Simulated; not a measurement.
# Varying the input for RbO2

All trials start from this input:

```yaml
crystal:
  lattice:
    - [-2.0442152093, 2.0442152093, 3.453771946]
    - [2.0442152093, -2.0442152093, 3.453771946]
    - [2.0442152093, 2.0442152093, -3.453771946]
  atoms:
    - { symbol: Rb, position: [0.0, 0.0, 0.0] }
    - { symbol: O, position: [0.40279048, 0.40279048, 0.0], spin: 1.0 }
    - { symbol: O, position: [0.59720952, 0.59720952, 0.0], spin: 1.0 }
basis:
  ecutwfc: 420
kpoints:
  mp_grid: { grid: [6, 6, 6] }
hamiltonian:
  xc: pbe
scf:
  occupations: { method: gaussian, width: 0.1 }
  lower_state_search: "off"
output:
  forces: true
  stress: true
  eigenvalues: true
  populations: true
magnetization:
  spin_polarized: true
```

Command:

```bash
dft run input.yaml --threads 1 --pin off --max-ram 1331MiB --backend cpu --events-out ev --progress --plain --runs-dir out
```

The run converges in 13 SCF iterations on 30 irreducible k-points: pressure 1.66 GPa, largest force 0.053 eV/Å, no gap, cell moment 1.00 μB.

The inputs are trials, many of them unsound on purpose. Their numbers show the effect of the settings and aren't properties of the material. Each trial's input is given as a difference from the reference's; energies are extrapolated to zero smearing where there is one, and pressure is positive in compression.

Problem. Trial 1:

```diff
 crystal:
   atoms:
-    - { symbol: O, position: [0.40279048, 0.40279048, 0.0], spin: 1.0 }
-    - { symbol: O, position: [0.59720952, 0.59720952, 0.0], spin: 1.0 }
+    - { symbol: O, position: [0.40279048, 0.40279048, 0.0] }
+    - { symbol: O, position: [0.59720952, 0.59720952, 0.0] }
 kpoints:
-  mp_grid: { grid: [6, 6, 6] }
+  mp_grid: { grid: [2, 1, 7] }
 scf:
-  lower_state_search: "off"
+  n_extra_bands: 0
+  max_iter: 66
 output:
-  populations: true
 magnetization:
+  per_species: { Gd: 2.0 }
```

What does the program give?

Solution. The program refuses the input:

```text
Error: inconsistent input (scf.n_extra_bands, scf.occupations.method): n_bands = 11 leaves no empty band above the 11 bands per channel that the deck's 21 electrons occupy, and the occupations search for the Fermi level (a smearing at a finite width, or tetrahedra): a level found among occupied bands alone can fill a metal as an insulator …
```

Next try, with these keys changed back:

```diff
 scf:
-  n_extra_bands: 0
```

The run converges in 11 SCF iterations on 8 irreducible k-points: energy 0.22 meV per atom above the reference, pressure 0.30 GPa, largest force 0.111 eV/Å, no gap, cell moment 0.00 μB. It warns that no starting moments were given; that the mesh lowers the symmetry.

Problem. Trial 2 (strained):

```diff
 crystal:
   lattice:
-    - [-2.0442152093, 2.0442152093, 3.453771946]
-    - [2.0442152093, -2.0442152093, 3.453771946]
-    - [2.0442152093, 2.0442152093, -3.453771946]
+    - [-2.0826864251, 1.9725237987, 3.4802630471]
+    - [1.9855958072, -2.1024931128, 3.4997232582]
+    - [2.1794348977, 2.1992415854, -3.5571891594]
   atoms:
-    - { symbol: O, position: [0.40279048, 0.40279048, 0.0], spin: 1.0 }
-    - { symbol: O, position: [0.59720952, 0.59720952, 0.0], spin: 1.0 }
+    - { symbol: O, position: [0.40279048, 0.40279048, 0.0], spin: 0.35 }
+    - { symbol: O, position: [0.59720952, 0.59720952, 0.0], spin: 0.35 }
 kpoints:
-  mp_grid: { grid: [6, 6, 6] }
+  mp_grid: { kspacing: 0.7 }
 output:
-  forces: true
-  stress: true
+  forces: false
+  stress: false
```

What does the program give?

Solution. The run converges in 12 SCF iterations on 14 irreducible k-points: energy 1.00 meV per atom above the reference, no gap, cell moment 1.00 μB.

Problem. Trial 3:

```diff
 crystal:
   atoms:
-    - { symbol: O, position: [0.40279048, 0.40279048, 0.0], spin: 1.0 }
-    - { symbol: O, position: [0.59720952, 0.59720952, 0.0], spin: 1.0 }
+    - { symbol: O, position: [0.40279048, 0.40279048, 0.0], spin: 0.35 }
+    - { symbol: O, position: [0.59720952, 0.59720952, 0.0], spin: 0.35 }
 kpoints:
-  mp_grid: { grid: [6, 6, 6] }
+  mp_grid: { grid: [2, 2, 3] }
```

What happens?

Solution. The run converges in 12 SCF iterations on 6 irreducible k-points: energy 1.86 meV per atom below the reference, pressure 1.72 GPa, largest force 0.058 eV/Å, no gap, cell moment 1.00 μB. It warns that the mesh lowers the symmetry.

Problem. Trial 4:

```diff
 crystal:
   atoms:
-    - { symbol: O, position: [0.40279048, 0.40279048, 0.0], spin: 1.0 }
-    - { symbol: O, position: [0.59720952, 0.59720952, 0.0], spin: 1.0 }
+    - { symbol: O, position: [0.40279048, 0.40279048, 0.0], spin: 4.0 }
+    - { symbol: O, position: [0.59720952, 0.59720952, 0.0] }
 kpoints:
-  mp_grid: { grid: [6, 6, 6] }
+  mp_grid: { kspacing: 1.4 }
 scf:
+  mixing: { algorithm: msr1, ndim: 20 }
+  max_iter: 90
```

How does this run end?

Solution. The run converges in 15 SCF iterations on 4 irreducible k-points: energy 9.14 meV per atom below the reference, pressure 1.76 GPa, largest force 0.029 eV/Å, no gap, cell moment 1.00 μB.

Problem. Trial 5:

```diff
 crystal:
   atoms:
-    - { symbol: O, position: [0.40279048, 0.40279048, 0.0], spin: 1.0 }
-    - { symbol: O, position: [0.59720952, 0.59720952, 0.0], spin: 1.0 }
+    - { symbol: O, position: [0.40279048, 0.40279048, 0.0], spin: 0.35 }
+    - { symbol: O, position: [0.59720952, 0.59720952, 0.0], spin: 0.35 }
 kpoints:
-  mp_grid: { grid: [6, 6, 6] }
+  mp_grid: { grid: [4, 4, 4] }
 hamiltonian:
+  hubbard: { sites: [{ species: O, l: p, u_eff: 5.1 }] }
```

How does this run end?

Solution. The run converges in 11 SCF iterations on 13 irreducible k-points: pressure 1.64 GPa, largest force 0.064 eV/Å, no gap, cell moment 1.00 μB. It warns that the count of filled bands differs between k-points. Under a U the state reached may not be the lowest.

Problem. Trial 6:

```diff
 crystal:
   atoms:
-    - { symbol: O, position: [0.40279048, 0.40279048, 0.0], spin: 1.0 }
-    - { symbol: O, position: [0.59720952, 0.59720952, 0.0], spin: 1.0 }
+    - { symbol: O, position: [0.40279048, 0.40279048, 0.0], spin: 0.35 }
+    - { symbol: O, position: [0.59720952, 0.59720952, 0.0], spin: 0.35 }
 basis:
-  ecutwfc: 420
+  xc_grid: 1
 kpoints:
-  mp_grid: { grid: [6, 6, 6] }
+  mp_grid: { grid: [2, 2, 2] }
 hamiltonian:
-  xc: pbe
+  xc: pw92
```

What does the program give?

Solution. The run converges in 10 SCF iterations on 4 irreducible k-points: pressure -3.68 GPa, largest force 0.915 eV/Å, no gap, cell moment 1.00 μB.

Problem. Trial 7:

```diff
 crystal:
   atoms:
-    - { symbol: O, position: [0.40279048, 0.40279048, 0.0], spin: 1.0 }
-    - { symbol: O, position: [0.59720952, 0.59720952, 0.0], spin: 1.0 }
+    - { symbol: O, position: [0.40279048, 0.40279048, 0.0], spin: 0.35 }
+    - { symbol: O, position: [0.59720952, 0.59720952, 0.0], spin: 0.35 }
 kpoints:
-  mp_grid: { grid: [6, 6, 6] }
+  mp_grid: { grid: [2, 2, 1] }
 scf:
+  convergence: { dr2_threshold: "1e-13 eV" }
```

What happens?

Solution. The run converges in 15 SCF iterations on 3 irreducible k-points: energy 72.3 meV per atom below the reference, pressure 0.57 GPa, largest force 0.131 eV/Å, no gap, cell moment 1.00 μB. It warns that the mesh lowers the symmetry.

Problem. Trial 8:

```diff
 crystal:
   atoms:
-    - { symbol: O, position: [0.40279048, 0.40279048, 0.0], spin: 1.0 }
-    - { symbol: O, position: [0.59720952, 0.59720952, 0.0], spin: 1.0 }
+    - { symbol: O, position: [0.40279048, 0.5250868013, 0.1222963213], spin: 0.35 }
+    - { symbol: O, position: [0.59720952, 0.59720952, 0.0], spin: 0.35 }
 basis:
-  ecutwfc: 420
+  ecutwfc: 0
+  ecutrho_ratio: 2
 kpoints:
-  mp_grid: { grid: [6, 6, 6] }
+  mp_grid: { kspacing: 0.8 }
 hamiltonian:
+  hubbard: { sites: [{ species: O, l: p, u_eff: 1.5 }] }
 scf:
+  max_iter: 70
+accuracy: low
```

What does the program give?

Solution. The program refuses the input:

```text
Error: invalid value for `basis.ecutwfc`: must be finite and > 0; got 0 eV
```

Next try, with these keys changed back:

```diff
 basis:
-  ecutwfc: 0
+  ecutwfc: 420
```

The run converges in 16 SCF iterations on 10 irreducible k-points: pressure 1.43 GPa, largest force 2.826 eV/Å, gap on the sampled k-points 0.48 eV (the reference is a metal, so it comes from the sampling or the changed settings), cell moment 1.00 μB. It warns that the density cutoff lies under the recommended one.

Problem. Trial 9:

```diff
 crystal:
   atoms:
-    - { symbol: O, position: [0.40279048, 0.40279048, 0.0], spin: 1.0 }
-    - { symbol: O, position: [0.59720952, 0.59720952, 0.0], spin: 1.0 }
+    - { symbol: O, position: [0.40279048, 0.40279048, 0.0], spin: 0.35 }
+    - { symbol: O, position: [0.59720952, 0.59720952, 0.0], spin: 0.35 }
 kpoints:
-  mp_grid: { grid: [6, 6, 6] }
+  mp_grid: { grid: [2, 1, 4], shift: [0.1, 0.53, 0.58] }
 hamiltonian:
-  xc: pbe
+  xc: lda
 scf:
-  occupations: { method: gaussian, width: 0.1 }
+  occupations: { method: gaussian, width: 0.06 }
```

What does the program give?

Solution. The run converges in 15 SCF iterations on 8 irreducible k-points: pressure -2.43 GPa, largest force 0.857 eV/Å, no gap, cell moment 1.00 μB. It warns that the mesh lowers the symmetry.

Problem. Trial 10:

```diff
 crystal:
   lattice:
-    - [-2.0442152093, 2.0442152093, 3.453771946]
-    - [2.0442152093, -2.0442152093, 3.453771946]
-    - [2.0442152093, 2.0442152093, -3.453771946]
+    - [-2.1662517953, 2.1662517953, 3.6599569579]
+    - [2.1662517953, -2.1662517953, 3.6599569579]
+    - [2.1662517953, 2.1662517953, -3.6599569579]
   atoms:
-    - { symbol: O, position: [0.40279048, 0.40279048, 0.0], spin: 1.0 }
-    - { symbol: O, position: [0.59720952, 0.59720952, 0.0], spin: 1.0 }
+    - { symbol: O, position: [0.40279048, 0.40279048, 0.0], spin: 0.35 }
+    - { symbol: O, position: [0.59720952, 0.59720952, 0.0], spin: 0.35 }
-basis:
-  ecutwfc: 420
+basis: {}
 kpoints:
-  mp_grid: { grid: [6, 6, 6] }
+  mp_grid: { grid: [1, 1, 4] }
 hamiltonian:
-  xc: pbe
+  xc: r2scan
 scf:
+  max_iter: 64
+relax:
+  adjacent_minimum: "off"
+  f_tol: 0
+accuracy: medium
```

What does the program give?

Solution. The program refuses the input:

```text
Error: invalid value for `relax.f_tol`: must be finite and > 0; got 0 eV/Å
```

Next try, with these keys changed back:

```diff
-relax:
-  adjacent_minimum: "off"
-  f_tol: 0
```

The run converges in 12 SCF iterations on 3 irreducible k-points: at 500 eV, the cutoff that these potentials take when none is typed, pressure -7.53 GPa, largest force 3.015 eV/Å, gap on the sampled k-points 0.92 eV (the reference is a metal, so it comes from the sampling or the changed settings), cell moment 1.00 μB. It warns that the state wasn't tested for a lower one; that the mesh lowers the symmetry.

Wall times with 3 atoms in the input, where recorded: PBE single point (6 runs), 4 to 18 s each; LDA single point (2 runs), 3.8 to 8.9 s each; PBE+U single point (2 runs), 8.2 to 13 s each; r2SCAN single point, 22 s. They ran on one thread (processor not recorded). Each time covers all that its run computed. The program was a development build.
